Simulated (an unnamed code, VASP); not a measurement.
**Cross-check of Al2O3 between VASP and the unnamed code**

Wanted: the spread between two codes on one cell, functional and k mesh. The cell is taken from a series of runs on this material, whose earlier steps may have relaxed, scaled, displaced or heated it; both programs get it as it stands.

Main program and level: unnamed code; plane waves, with VASP 6.6.1 beside it; PBEsol.

## Step 1: The starting structure

It takes space group P-6m2 (No. 187, hexagonal). Conventional cell: a = 2.884 Å, b = 2.884 Å, c = 9.337 Å, α = 90.00°, β = 90.00°, γ = 120.00°. Al has 6 O at 1.80 to 2.18 Å nearest. Nearest to O lie 3 Al at 1.80 Å. O has 6 Al at 2.18 Å nearest. Farther neighbours and most contacts between anions are not listed.

Coordinates:

```cif
data_structure
_symmetry_space_group_name_H-M 'P 1'
_symmetry_Int_Tables_number 1
_cell_length_a 2.8843
_cell_length_b 2.8843
_cell_length_c 9.3368
_cell_angle_alpha 90.000
_cell_angle_beta 90.000
_cell_angle_gamma 120.000
_cell_volume 67.27
loop_
_atom_site_label
_atom_site_type_symbol
_atom_site_fract_x
_atom_site_fract_y
_atom_site_fract_z
_atom_site_occupancy
Al1 Al 0.00000 0.00000 0.85001 1
Al2 Al 0.00000 0.00000 0.14999 1
O3 O 0.33333 0.66667 0.77768 1
O4 O 0.66667 0.33333 0.00000 1
O5 O 0.33333 0.66667 0.22232 1
```

## Step 2: VASP: single point, PBEsol, pair 1

A single point takes one fixed geometry, so differences don't come from the geometry; what else differs is listed under the comparison.

Lines of VASP's logs that name or quote its potential files are left out.

Input file INCAR:

```
SYSTEM = Al2O3
PREC = Accurate
ENCUT = 600
EDIFF = 1E-06
NELM = 120
ISMEAR = -1
SIGMA = 0.02
LREAL = .FALSE.
ALGO = Normal
GGA = PS
NBANDS = 18
LORBIT = 11
LWAVE = .FALSE.
LCHARG = .FALSE.
ISIF = 2
LASPH = .TRUE.
GGA_COMPAT = .FALSE.
EFERMI = MIDGAP
KPAR = 2
```

Input file POSCAR:

```
Al2O3
1.0
    2.8843249483      0.0000000000      0.0000000000
   -1.4421624742      2.4978986780      0.0000000000
    0.0000000000      0.0000000000      9.3367544600
Al O
2 3
Direct
    0.0000000000      0.0000000000      0.8500076700
    0.0000000000      0.0000000000      0.1499923300
    0.3333333333      0.6666666667      0.7776830800
    0.6666666667      0.3333333333      0.0000000000
    0.3333333333      0.6666666667      0.2223169200
```

Input file KPOINTS:

```
Automatic mesh
0
Gamma
7 7 2
0 0 0
```

PAW data sets: Al and O (PBE family, release 64).

The run is started by

```console
$ mpirun -np 2 vasp_std
```

Numbers of over 12 decimals in the logs are rounded to 6 here.

Output:

```text
[banner, memory and clock lines left out]
running    2 mpi-ranks, on    1 nodes
 distrk:  each k-point on    1 cores,    2 groups
 distr:  one band on    1 cores,    1 groups

 POSCAR found type information on POSCAR AlO
 POSCAR found :  2 types and       5 ions
|                                                                             |
|               ----> ADVICE to this user running VASP <----                  |
|                                                                             |
|     You enforced a specific xc type in the INCAR file but a different       |
|     [... a line on the potential file left out ...]
|     I HOPE YOU KNOW WHAT YOU ARE DOING!                                     |
|                                                                             |

 LDA part: xc-table for (Slater+PW92), standard interpolation
 POSCAR, INCAR and KPOINTS ok, starting setup
 FFT: planning ... GRIDC
 FFT: planning ... GRID_SOFT
 FFT: planning ... GRID
 WAVECAR not read
 entering main loop
       N       E                     dE             d eps       ncg     rms          rms(c)
DAV:   1     0.138960793333E+03    0.13896E+03   -0.13340E+04   576   0.133E+03
DAV:   2    -0.322678038703E+02   -0.17123E+03   -0.16732E+03   728   0.274E+02
DAV:   3    -0.421321102229E+02   -0.98643E+01   -0.98383E+01   774   0.728E+01
DAV:   4    -0.422335543235E+02   -0.10144E+00   -0.10141E+00   790   0.793E+00
DAV:   5    -0.422351996484E+02   -0.16453E-02   -0.16452E-02   770   0.922E-01    0.120E+01
DAV:   6    -0.382369247527E+02    0.39983E+01   -0.15095E+01   672   0.281E+01    0.458E+00
DAV:   7    -0.381876097789E+02    0.49315E-01   -0.43385E-01   730   0.477E+00    0.248E+00
DAV:   8    -0.381433535755E+02    0.44256E-01   -0.63887E-02   766   0.248E+00    0.790E-01
DAV:   9    -0.381362614607E+02    0.70921E-02   -0.18844E-02   774   0.126E+00    0.198E-01
DAV:  10    -0.381373732614E+02   -0.11118E-02   -0.40128E-03   680   0.447E-01    0.153E-01
DAV:  11    -0.381390467464E+02   -0.16735E-02   -0.42655E-03   648   0.651E-01    0.857E-02
DAV:  12    -0.381392923092E+02   -0.24556E-03   -0.72233E-04   652   0.206E-01    0.570E-02
DAV:  13    -0.381393537780E+02   -0.61469E-04   -0.41269E-04   636   0.169E-01    0.267E-02
DAV:  14    -0.381393415417E+02    0.12236E-04   -0.53028E-05   778   0.771E-02    0.660E-03
DAV:  15    -0.381393419314E+02   -0.38966E-06   -0.99148E-06   656   0.242E-02
   1 F= -.38139342E+02 E0= -.38139342E+02  d E =0.000000E+00
```

OUTCAR, selected parts (step 2):

```text
ion  position               nearest neighbor table
   1  0.000  0.000  0.850-   3 1.80   3 1.80   3 1.80   4 2.18   4 2.18   4 2.18   2 2.80
   2  0.000  0.000  0.150-   5 1.80   5 1.80   5 1.80   4 2.18   4 2.18   4 2.18   1 2.80
   3  0.333  0.667  0.778-   1 1.80   1 1.80   1 1.80
   4  0.667  0.333  0.000-   1 2.18   2 2.18   1 2.18   2 2.18   1 2.18   2 2.18
   5  0.333  0.667  0.222-   2 1.80   2 1.80   2 1.80

  LATTYP: Found a hexagonal cell.
 ALAT       =     2.8843249483
 C/A-ratio  =     3.2370674689

 Subroutine GETGRP returns: Found 12 space group operations
 (whereof 12 operations were pure point group operations)

The static configuration has the point symmetry D_3h.

 Found     16 irreducible k-points:

   k-points           NKPTS =     16   k-points in BZ     NKDIM =     16   number of bands    NBANDS=     18

   dimension x,y,z NGX =    24 NGY =   24 NGZ =   80
   dimension x,y,z NGXF=    48 NGYF=   48 NGZF=  160

   ENCUT  =  600.0 eV  44.10 Ry    6.64 a.u.   5.76  5.76 18.65*2*pi/ulx,y,z

   NELECT =      24.0000    total number of electrons

 k-points in reciprocal lattice and weights: Automatic mesh
   0.00000000  0.00000000  0.00000000       0.010
   0.14285714  0.00000000  0.00000000       0.061
   0.28571429 -0.00000000  0.00000000       0.061
   0.42857143  0.00000000  0.00000000       0.061
   0.14285714  0.14285714  0.00000000       0.061
   0.28571429  0.14285714  0.00000000       0.122
   0.42857143  0.14285714  0.00000000       0.061
   0.28571429  0.28571429  0.00000000       0.061
   0.00000000  0.00000000  0.50000000       0.010
[...]
0.42857143  0.14285714  0.50000000       0.061
   0.28571429  0.28571429  0.50000000       0.061

 average (electrostatic) potential at core
       1 -76.5984       2 -76.5984       3 -71.9898       4 -72.6700       5 -71.9898

 E-fermi :   3.1645

 k-point     1 :       0.0000    0.0000    0.0000
  band No.  band energies     occupation
    ...
      8      -0.4536      2.00000
      9      -0.4536      2.00000
     10       0.2745      2.00000
     11       0.2745      2.00000
     12       0.5588      2.00000
     13       5.5428      0.00000
     14       8.2191      0.00000
     15       8.5475      0.00000
     16       9.9885      0.00000
     17      13.7348      0.00000
    ...

 k-point     2 :       0.1429    0.0000    0.0000
  band No.  band energies     occupation
    ...
      8      -0.9215      2.00000
      9      -0.6018      2.00000
     10      -0.1891      2.00000
     11       0.2022      2.00000
     12       0.7863      2.00000
     13       6.5977      0.00000
     14       8.7854      0.00000
     15       9.2065      0.00000
     16      10.5831      0.00000
     17      13.3182      0.00000
    ...

 k-point     3 :       0.2857   -0.0000    0.0000
  band No.  band energies     occupation
    ...
      8      -1.3747      2.00000
      9      -0.9132      2.00000
     10      -0.0698      2.00000
     11       0.0001      2.00000
     12       0.6424      2.00000
     13       8.0834      0.00000
     14       9.7143      0.00000
     15       9.9860      0.00000
     16      11.1732      0.00000
     17      12.2552      0.00000
    ...

  Total       -1.3521544     -1.3521544     -0.9782252      0.0000000      0.0000000      0.0000000
  in kB      -32.2048979    -32.2048979    -23.2988501      0.0000000      0.0000000      0.0000000
  external PRESSURE =     -29.2362153 kB  Pullay stress =       0.0000000 kB

  energy-cutoff  :      600.00
  volume of cell :       67.27
      direct lattice vectors                 reciprocal lattice vectors
     2.884324948  0.000000000  0.000000000     0.346701574  0.200168247  0.000000000
    -1.442162474  2.497898678  0.000000000     0.000000000  0.400336494  0.000000000
     0.000000000  0.000000000  9.336754460     0.000000000  0.000000000  0.107103598

 POSITION                                       TOTAL-FORCE (eV/Angst)
 -----------------------------------------------------------------------------------
      0.00000      0.00000      7.93631        -0.000000      0.000000      0.085602
      0.00000      0.00000      1.40044        -0.000000      0.000000     -0.085602
     -0.00000      1.66527      7.26104        -0.000000     -0.000000      0.146262
      1.44216      0.83263      0.00000         0.000000     -0.000000      0.000000
     -0.00000      1.66527      2.07572        -0.000000     -0.000000     -0.146262
 -----------------------------------------------------------------------------------
    total drift:                                0.000000     -0.000000      0.000000

  FREE ENERGIE OF THE ION-ELECTRON SYSTEM (eV)
  ---------------------------------------------------
  free  energy   TOTEN  =       -38.1393419314 eV

  energy  without entropy=      -38.1393419314  energy(sigma->0) =      -38.13934193

 total charge
# of ion       s       p       d       tot
------------------------------------------
    1        0.327   0.402   0.000   0.729
    2        0.327   0.402   0.000   0.729
    3        1.545   3.622   0.000   5.167
    4        1.545   3.483   0.000   5.028
    5        1.545   3.622   0.000   5.167
--------------------------------------------------
tot          5.289  11.531   0.000  16.820

[... 3 further parts left out ...]
```

The run ends at a pressure of -2.92 GPa, with forces up to 0.15 eV/Å.

## Step 3: unnamed code: single point, PBEsol, pair 1

The unnamed code runs on its default PAW (the set named soft_2) files.

The same cell, functional, mesh and smearing now go to the unnamed code, which takes its cutoff from its data sets.

Input file input.yaml:

```yaml
crystal:
  lattice:
    - [2.8843249483, 0.0, 0.0]
    - [-1.4421624742, 2.497898678, 0.0]
    - [0.0, 0.0, 9.33675446]
  atoms:
    - { symbol: Al, position: [0.0, 0.0, 0.85000767] }
    - { symbol: Al, position: [0.0, 0.0, 0.14999233] }
    - { symbol: O, position: [0.3333333333, 0.6666666667, 0.77768308] }
    - { symbol: O, position: [0.6666666667, 0.3333333333, 0.0] }
    - { symbol: O, position: [0.3333333333, 0.6666666667, 0.22231692] }
kpoints:
  mp_grid: { grid: [7, 7, 2] }
scf:
  occupations: { method: fermi_dirac, width: 0.02 }
hamiltonian:
  xc: pbesol
output:
  forces: true
  stress: true
  efg: { quadrupole_moments_barn: { Al: 0.1466, O: -0.02558 } }
  write_density: true
  write_potential: true
  elf: true
  volumetric_format: npy
```

The run is started by

```console
$ dft run input.yaml --threads 4 --pin off --max-ram 8192MiB --backend cpu --events-out ev --progress --plain --runs-dir out
```

Output:

```text
Engine: dft, x86_64-unknown-linux-gnu
Pseudopotentials: kind: paw
Pseudopotential: Al, paw, valence charge 3, recommended cutoff 420 eV (normal), Al.paw
Pseudopotential: O, paw, valence charge 6, recommended cutoff 420 eV (normal), O.paw
Functional definition: PBEsol
  exchange = pbesol_x
  correlation = pbesol_c
Crystal: 5 atoms, lattice volume = 67.269 Å³
Basis set: ecut = 420 eV, 1315 PW (Γ), exchange–correlation on 40×40×128 points (8 copies of the dense FFT grid, shifted against one another)
Bands: 17, of which v1, the nominal top of the filled ones, is band 12 counted from 1 (11 counted from 0)
Symmetry: 12 space group operations
Space group: P-6m2 (ITA 187), of the structure as read, at distance tolerance 4.1e-5 Å
k-points: 16 of 98 (time reversal used)
Non-local potential: Al, projectors of the file, l = 0: 2, l = 1: 2, l = 2: 1
Non-local potential: O, projectors of the file, l = 0: 2, l = 1: 2, l = 2: 1
PAW form: soft (Blöchl's): semilocal exchange-correlation on the pseudo side does not see the compensation charge
PAW frozen core: Al, regenerated for the run's functional, and the local potential with it (the file was generated under x = pbe(κ = 0.804, μ = 0.219515), c = pbe(β = 0.066725))
PAW frozen core: O, regenerated for the run's functional, and the local potential with it (the file was generated under x = pbe(κ = 0.804, μ = 0.219515), c = pbe(β = 0.066725))
PAW one-centre angular grid: Al, 110 points (default); XC on 64 Gauss nodes
PAW one-centre angular grid: O, 110 points (default); XC on 64 Gauss nodes
Initial density: superposition of atomic densities (neutral atoms: chi_scale 0, normalization atom), corrected by the library's trained network
Initial wavefunctions: pseudopotential atomic-orbital guess
Functional: x = pbesol(κ = 0.804, μ = 0.123457), c = pbesol(β = 0.046)
SCF iter   1: F=—  HF=-2738.267240 eV  |F-HF|=—  |Δ(HF+E_count)|=         —  Δρ=1.26e-2  dr2=8.74e-2  ethr=1.77e-3  ⟨swp⟩=8.8  Hψ=1989  notcnv=0
preconditioner: auto → none  [insulator: Δε(μ)=4.713 eV  Ē_g=15.794 eV  σ=0.020 eV  W_gap=1.00  n_scr=6 (ndim 8)  ℏωp=22.2 eV  f_vac=0.285  D(μ)=0.00/eV (n_scr^D=0)  ε∞_Penn≈3.0]
SCF iter   2: F=—  HF=-2738.248195 eV  |F-HF|=—  |Δ(HF+E_count)|=   1.90e-2  Δρ=5.99e-3  dr2=1.73e-2  ethr=3.64e-4  ⟨swp⟩=2.9  Hψ=650  notcnv=0  defer=16
SCF iter   3: F=—  HF=-2738.244226 eV  |F-HF|=—  |Δ(HF+E_count)|=   3.97e-3  Δρ=9.80e-4  dr2=6.04e-4  ethr=7.21e-5  ⟨swp⟩=3.0  Hψ=517  notcnv=0  defer=16
SCF iter   4: F=—  HF=-2738.245146 eV  |F-HF|=—  |Δ(HF+E_count)|=   9.20e-4  Δρ=5.40e-4  dr2=1.54e-4  ethr=2.52e-6  ⟨swp⟩=3.6  Hψ=631  notcnv=0  defer=16
SCF iter   5: F=—  HF=-2738.245297 eV  |F-HF|=—  |Δ(HF+E_count)|=   1.51e-4  Δρ=1.44e-4  dr2=7.71e-6  ethr=6.41e-7  ⟨swp⟩=3.1  Hψ=476  notcnv=0  defer=16
SCF iter   6: F=—  HF=-2738.245275 eV  |F-HF|=—  |Δ(HF+E_count)|=   2.14e-5  Δρ=3.20e-5  dr2=3.50e-7  ethr=3.21e-8  ⟨swp⟩=2.5  Hψ=553  notcnv=0  defer=16
SCF iter   7: F=-2738.245276 eV  HF=-2738.245276 eV  |F-HF|=1.07e-9  |Δ(HF+E_count)|=   1.51e-7  Δρ=7.25e-6  dr2=2.77e-8  ethr=4.17e-10  ⟨swp⟩=16.5  Hψ=2383  notcnv=0
SCF 1 converged in 7 iterations: F = -2738.245276 eV  dr2 = 2.77e-8
  greatest PAW one-centre occupation: 0.861 electrons in one spin orbital (limit 2), on the O atom at site 4 (counted from 0), in its partial waves of l = 0
WARN: The output density's exchange-correlation potential varies sharply where the density is thin. Do not read a vacuum level from v_tot or v_xc, or from such a field of the output density. On a cell that repeats whose density bears no net charge and no dipole along the vacuum's axis use v_es (v_loc + v_h of the components); under efield.dipole_correction with no amplitude use v_es + v_field, which holds any externa [...]
SCF converged after 7 iterations
Free energy (F): -2738.245276 eV
Harris-Foulkes:  -2738.245276 eV  (|F-HF|=1.07e-9)
Internal energy: -2738.245276 eV  (E = F + TS)
E sigma→0 (E₀):  -2738.245276 eV
Fermi energy:    4.214743 eV
--- Per-component energies (eV) ---
  E_band       = -103.141751
  E_kinetic    = 583.502792
  E_local      = -2590.695817  (includes V_loc(G=0)·N_el)
  E_nonlocal   = 163.421353
  E_hartree    = 1100.085674
  E_xc         = -301.147475
  E_vxc        = -343.820940  (∫ρ·V_xc dr)
  E_paw        = -1367.719383  (= ΣΔE_a)
  E_vpaw       = -115.736668  (= ΣTr[D̂ρ^β])
  E_aug_tail   = 0.007515  (compensation charges beyond the density's cutoff)
  E_ewald      = -325.844076
  E_core_change = 0.144142  (= ΣΔE_core)
  E_smearing   = -0.000000  (= −TS)
  E_closure    = -0.000000  (closes the sum)
  Σ components = -2738.245276   (vs F -2738.245276, Δ=0.00e0)
--- Forces (eV/Å), atoms counted from 1 ---
  atom   1  Al    -0.00000000    -0.00000000     0.11707608
  atom   2  Al    -0.00000000    -0.00000000    -0.11707608
  atom   3  O      0.00000000     0.00000000     0.12513524
  atom   4  O     -0.00000000    -0.00000000     0.00000000
  atom   5  O      0.00000000     0.00000000    -0.12513524
  max |Σ_I F_I| component: 1.30e-16 eV/Å
--- Stress (GPa, compression-positive) ---
       -3.365810       0.000000       0.000000
        0.000000      -3.365810       0.000000
        0.000000       0.000000      -2.040770
  P = ⅓ Tr σ = -2.9241 GPa (-29.241 kbar)
--- PAW observables at the nuclei: V_zz in 10²¹ V/m², potentials from the cell's mean, atoms counted from 1 ---
  atom   1  Al V_zz =    +3.500492   η = 0.0000   by run symmetry: allowed   C_q = +12.4084 MHz
            electrostatic potential = -1225.061999 V   contact ρ = none
  atom   2  Al V_zz =    +3.500492   η = 0.0000   by run symmetry: allowed   C_q = +12.4084 MHz
            electrostatic potential = -1225.061999 V   contact ρ = none
  atom   3  O  V_zz =    -4.473138   η = 0.0000   by run symmetry: allowed   C_q = +2.7667 MHz
            electrostatic potential = -618.883755 V   contact ρ = none
  atom   4  O  V_zz =    -0.858881   η = 0.0000   by run symmetry: allowed   C_q = +0.5312 MHz
            electrostatic potential = -617.968829 V   contact ρ = none
  atom   5  O  V_zz =    -4.473138   η = 0.0000   by run symmetry: allowed   C_q = +2.7667 MHz
            electrostatic potential = -618.883755 V   contact ρ = none
--- Band table (eV; the first three rows and the last of 16) ---
  k-point 0: bands = [... 8 lower, 0.5600, 1.3116, 1.3116, 1.5809, 6.5762, 9.2290, 9.5439, 10.9958, ... 1 higher]
  k-point 1: bands = [... 8 lower, 0.5596, 1.3115, 1.3115, 1.5353, 6.7026, 8.8279, 9.6718, 11.3232, ... 1 higher]
  k-point 2: bands = [... 8 lower, 0.4119, 0.8394, 1.2374, 1.8064, 7.6304, 9.7929, 10.2038, 11.5946, ... 1 higher]
  k-point 15: bands = [... 8 lower, -0.7279, 0.1881, 0.9745, 1.7326, 11.1241, 11.3543, 12.3357, 13.3789, ... 1 higher]
```

Run time: 1.3 s. Hardware: 4 threads of AMD EPYC 9R45 (Zen 5), shared host; peak memory 0.41 GiB.

The run ends at a pressure of -2.92 GPa, with forces up to 0.13 eV/Å.

## Step 4: Differences

Known differences besides the potentials themselves: the cutoff is 420 eV in the unnamed code and 600 eV in VASP; the unnamed code makes its cores anew for this functional, VASP keeps those of its PBE data sets. Total energies have different zeros and are not compared.

Compared:

```csv
quantity,unnamed code,VASP,difference
pressure (GPa),-2.92,-2.92,0.00
gap on the k mesh (eV),4.770,4.756,+0.013
```

Forces (eV/Å; atoms numbered as in POSCAR):

```csv
atom,"unnamed code x, y, z","VASP x, y, z"
Al1,"0.000, 0.000, 0.117","0.000, 0.000, 0.086"
Al2,"0.000, 0.000, -0.117","0.000, 0.000, -0.086"
O3,"0.000, 0.000, 0.125","0.000, 0.000, 0.146"
O4,"0.000, 0.000, 0.000","0.000, 0.000, 0.000"
O5,"0.000, 0.000, -0.125","0.000, 0.000, -0.146"
```

The forces differ by 14 meV/Å r.m.s., which is 22.4 % of the r.m.s. force of 0.062 eV/Å (both taken over all components). A gap on the mesh is an upper bound, since the band edges may lie between its points.

(Part 1 of 2 ends here.)

[Lines on the potential files, build, host, timing and source positions are cut from VASP's logs without a mark.]

[Logs are printed without paths, hosts, clocks, repeated set-up lines and the standing remarks that a program may print on its own settings, such as how far it seeks lower states.]

[Hosts, paths, dates, database ids (printed as entryN), source tags and the programs' standing remarks are cut or masked in the printed files.]

[VASP runs that did not converge can be left out without a line of their own.]
